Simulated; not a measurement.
The following input was run with an electronic-structure code.

```yaml
crystal:
  lattice:
    - [-0.07151496, 2.95097572, 2.85284516]
    - [2.86025124, -0.00344267, 2.78477287]
    - [2.87078176, 2.89343395, -0.01397319]
  atoms:
    - { symbol: "Y", position: [-0.0209678534, 0.0268786727, -0.0001901141] }
    - { symbol: As, position: [0.5209678534, 0.4731213273, 0.5001901141] }
basis:
  ecutwfc: 420
kpoints:
  mp_grid: { grid: [12, 12, 12] }
hamiltonian:
  xc: pbesol
scf:
  occupations: { method: gaussian, width: 0.1 }
output:
  forces: true
  stress: true
  eigenvalues: true
```

Run as
```bash
dft run input.yaml --threads 1 --pin off --max-ram 1331MiB --backend cpu --events-out ev --progress --plain --runs-dir out
```

Computed with DFT PBEsol, scalar-relativistic, plane waves, PAW.

Abridged output:

```
Pseudopotentials: kind: paw
Pseudopotential: Y, paw, valence charge 11, recommended cutoff 420 eV (normal)
Pseudopotential: As, paw, valence charge 15, recommended cutoff 420 eV (normal)
Functional definition: PBEsol
Crystal: 2 atoms, lattice volume = 47.924 Å³
Basis set: ecut = 420 eV, 933 PW (Γ), exchange–correlation on 60×54×60 points (8 copies of the dense FFT grid, shifted against one another)
Bands: 17, of which v1, the nominal top of the filled ones, is band 13 counted from 1 (12 counted from 0)
Symmetry: 1 space group operations
Space group: P1 (ITA 1), of the structure as read, at distance tolerance 3.6e-5 Å
k-points: 868 of 1728 (time reversal used)
Initial density: superposition of atomic densities (neutral atoms: chi_scale 0, normalization atom), corrected by the library's trained network
Initial wavefunctions: pseudopotential atomic-orbital guess
Functional: x = pbesol(κ = 0.804, μ = 0.12345679), c = pbesol(β = 0.046)
SCF iter   1: F=—  HF=-8611.164420 eV  |F-HF|=—  |Δ(HF+E_count)|=         —  Δρ=2.10e-3  dr2=2.03e-3  ethr=1.77e-3  ⟨swp⟩=5.9  Hψ=69949  notcnv=0
SCF iter   2: F=—  HF=-8611.163138 eV  |F-HF|=—  |Δ(HF+E_count)|=   1.28e-3  Δρ=1.20e-3  dr2=6.51e-4  ethr=7.79e-6  ⟨swp⟩=2.0  Hψ=29783  notcnv=0
SCF iter   3: F=—  HF=-8611.163063 eV  |F-HF|=—  |Δ(HF+E_count)|=   7.54e-5  Δρ=5.01e-4  dr2=1.48e-4  ethr=2.51e-6  ⟨swp⟩=1.0  Hψ=14756  notcnv=0
SCF iter   4: F=—  HF=-8611.163040 eV  |F-HF|=—  |Δ(HF+E_count)|=   2.33e-5  Δρ=9.97e-5  dr2=3.74e-6  ethr=5.68e-7  ⟨swp⟩=2.0  Hψ=18232  notcnv=0
SCF iter   5: F=—  HF=-8611.163040 eV  |F-HF|=—  |Δ(HF+E_count)|=   5.43e-7  Δρ=2.48e-5  dr2=2.95e-7  ethr=1.44e-8  ⟨swp⟩=2.5  Hψ=25876  notcnv=0
SCF iter   6: F=-8611.163040 eV  HF=-8611.163040 eV  |F-HF|=6.05e-9  |Δ(HF+E_count)|=   7.74e-9  Δρ=6.36e-6  dr2=2.17e-8  ethr=3.85e-10  ⟨swp⟩=4.0  Hψ=50394  notcnv=0
SCF 1 converged in 6 iterations: F = -8611.163040 eV  dr2 = 2.17e-8
SCF converged after 6 iterations
Free energy (F): -8611.163040 eV
Harris-Foulkes:  -8611.163040 eV  (|F-HF|=6.05e-9)
Internal energy: -8611.162199 eV  (E = F + TS)
E sigma→0 (E₀):  -8611.162619 eV
Entropy (-TS):   -0.000841 eV (-0.421 meV/atom)
Fermi energy:    10.806795 eV
--- Per-component energies (eV) ---
  E_band       = -316.073623
  E_kinetic    = 410.864715
  E_local      = -2317.251179  (includes V_loc(G=0)·N_el)
  E_nonlocal   = -617.241932
  E_hartree    = 1155.629137
  E_xc         = -252.443829
  E_vxc        = -280.140748  (∫ρ·V_xc dr)
  E_paw        = -4566.462464  (= ΣΔE_a)
  E_vpaw       = 176.439002  (= ΣTr[D̂ρ^β])
  E_aug_tail   = 0.000010  (compensation charges beyond the density's cutoff)
  E_ewald      = -2425.371858
  E_core_change = 1.115201  (= ΣΔE_core)
  E_smearing   = -0.000841  (= −TS)
--- Forces (eV/Å), atoms counted from 1 ---
  atom   1  Y     -0.73747186     0.51207689    -0.13664507
  atom   2  As     0.73749219    -0.51209150     0.13665513
--- Stress (GPa, compression-positive) ---
        0.497861       1.403924       0.904545
        1.403924      -1.584923      -0.611567
        0.904544      -0.611567       2.708768
  P = ⅓ Tr σ = 0.5406 GPa (5.406 kbar)
--- Band table (eV; the first three rows and the last of 868) ---
  k-point 0: bands = ["-31.4594", "-23.7050", "-23.7012", "-23.6895", "-23.6879", "-23.6827", "-11.4499", "-11.4434", "-11.4330", "-0.3043", "10.7327", "10.9454", "10.9885", "12.0940", "12.3058", "12.6904", "13.0735"]
  k-point 1: bands = ["-31.4584", "-23.7050", "-23.7013", "-23.6894", "-23.6879", "-23.6826", "-11.4609", "-11.4493", "-11.4352", "-0.2232", "10.1423", "10.5983", "10.8843", "12.0612", "12.3644", "12.5510", "13.6073"]
  k-point 2: bands = ["-31.4557", "-23.7051", "-23.7015", "-23.6893", "-23.6877", "-23.6825", "-11.5054", "-11.4531", "-11.4382", "0.0076", "9.1510", "9.9901", "10.2596", "12.2716", "12.5307", "12.7440", "14.6258"]
  k-point 867: bands = ["-31.4437", "-23.7051", "-23.7025", "-23.6888", "-23.6870", "-23.6821", "-11.6866", "-11.4689", "-11.4510", "1.2102", "6.3563", "8.5756", "8.7871", "14.1027", "14.4219", "14.5833", "14.9692"]
```

The run converged.

Timing: the PBEsol single point behind this (2 atoms in its input) took 1.7 min on one thread (processor not recorded). The program was a development build.
